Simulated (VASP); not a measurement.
Write the native input for VASP 6.6.1 that does the following.

```
Task                   : single point
Functional             : LDA
Potentials or basis    : VASP PAW LDA potentials, release 64 (Cs_sv, I)
Cutoff                 : 520 eV
k mesh                 : 4 × 4 × 4
Occupations            : gaussian, width 0.05 eV
Spin                   : no spin polarisation
Dipole correction      : no
Further INCAR settings : ALGO = Fast; EDIFF = 1e-07; NBANDS = 24
```

The structure of CsI lies in POSCAR:

```
CsI
1.0
    5.3596572933      0.0000000000      0.0000000000
    0.0000000000      7.5980617398      0.0000000000
    0.0000000000      0.0000000000      5.3266275808
Cs I
2 2
Direct
    0.0000000000      0.0000000000      0.2418158700
    0.5000000000      0.5000000000      0.7581841300
    0.0000000000      0.5000000000      0.2623462500
    0.5000000000      0.0000000000      0.7376537500
```

The cell comes from a database or a generator and needn't be the stable form of this composition.

The cell isn't the ideal one: strain -0.030 along x and y, -0.030 along z, atoms carried along.

These files were run (other wordings do the same):

INCAR

```
  PREC = Accurate
  ENCUT = 520
  EDIFF = 1E-7
  ISMEAR = 0
  SIGMA = 0.05
  LREAL = False
  LASPH = True
  NELM = 100
  ALGO = Fast
  ISIF = 2
  LWAVE = False
  LCHARG = True
  GGA = CA
  LELF = True
  LVHAR = True
  NBANDS = 24
```

KPOINTS

```
regular mesh
0
Gamma
  4 4 4
```

Potentials or basis: VASP PAW LDA potentials, release 64 (Cs_sv, I).

Launch:

```console
$ cat potpaw_LDA.64/Cs_sv/POTCAR potpaw_LDA.64/I/POTCAR > POTCAR
$ mpirun -np 1 vasp_std > vasp.out
```

Results of the run:

```json
{
 "Pressure": "-0.5 GPa",
 "Largest force": "0.029 eV/Å",
 "Band gap on the k mesh": "3.73 eV"
}
```

Caveat: spin-orbit coupling is left out, which moves the levels of the heavy elements.

Run time: 87 s on 1 thread of AMD EPYC 9R45 (Zen 5), on a shared host, peak memory 0.27 GiB.
